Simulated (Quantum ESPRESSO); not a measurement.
## PtSeS under changes of volume

One of the cells (21.242 Å³/atom); the others are scaled copies at fixed shape and fractional positions:

```
Pt Se S
1.0
     3.68248    0.00000    0.00000
    -1.84124    3.18912    0.00000
     0.00000    0.00000    5.42638
Pt Se S
1 1 1
Direct
  0.33333 0.66667 0.00807
  0.00000 0.00000 0.76167
  0.66667 0.33333 0.23026
```

The cell comes from a database or a generator and needn't be the stable form of this composition.

* Program: Quantum ESPRESSO 7.5
* Functional: PBEsol
* Potentials or basis: GBRV 1.5 PBEsol
* Cutoff: 612 eV
* Density cutoff: 4898 eV
* k mesh: 8 × 8 × 5
* Occupations: fermi-dirac, width 0.05 eV
* Spin: no spin polarisation

| volume (Å³/atom) | energy over the lowest point (meV/atom) | pressure (GPa) | gap on the mesh (eV) |
| --- | --- | --- | --- |
| 19.968 | 2.45 | 2.2 | 0.58 |
| 20.393 | 0.00 | -0.6 | 0.55 |
| 20.817 | 4.60 | -3.1 | 0.52 |
| 21.242 | 15.43 | -5.3 | 0.49 |
| 21.667 | 31.78 | -7.3 | 0.47 |
| 22.092 | 53.00 | -9.0 | 0.45 |
| 22.517 | ? | ? | ? |

Q: What does the run at 22.517 Å³/atom give?

A: Energy over the lowest point 78.49 meV/atom; pressure -10.5 GPa; gap on the mesh 0.43 eV.

Worked out: A Birch-Murnaghan fit of order 3 (a polynomial in V^(-2/3)) to the other rows has its minimum at 20.32 Å³/atom with B0 = V·E''(V) = 130 GPa and B' = 4.9 at fixed shape and positions, which overstates the stiffness. It gives 78.52 meV/atom at 22.517 Å³/atom, against the run's 78.49, and -dE/dV = -10.4 GPa, against -10.5. A straight line through the other rows of the gap, of slope -1.3 eV per unit of ln V, extrapolates to 0.42 eV, against the run's 0.43.

Energies are extrapolated to zero smearing.

Caveats: spin-orbit coupling is left out, which moves the levels of the heavy elements; an odd mesh through Γ misses points on the zone boundary, where band edges often lie; this functional lacks dispersion, which binds the layers, so the pressure and a relaxed spacing across them are unreliable (some runs).

Run times: 7 timed runs behind this (PBEsol single point; inputs of 3 atoms) took 14 to 16 s of wall time each (median 14 s), on 2 MPI ranks of AMD EPYC 9R45 (Zen 5). Launch command: `OMP_NUM_THREADS=1 mpirun -n 2 pw.x -nk 2 -in pw.in > pw.out`. The hosts were shared with other jobs.
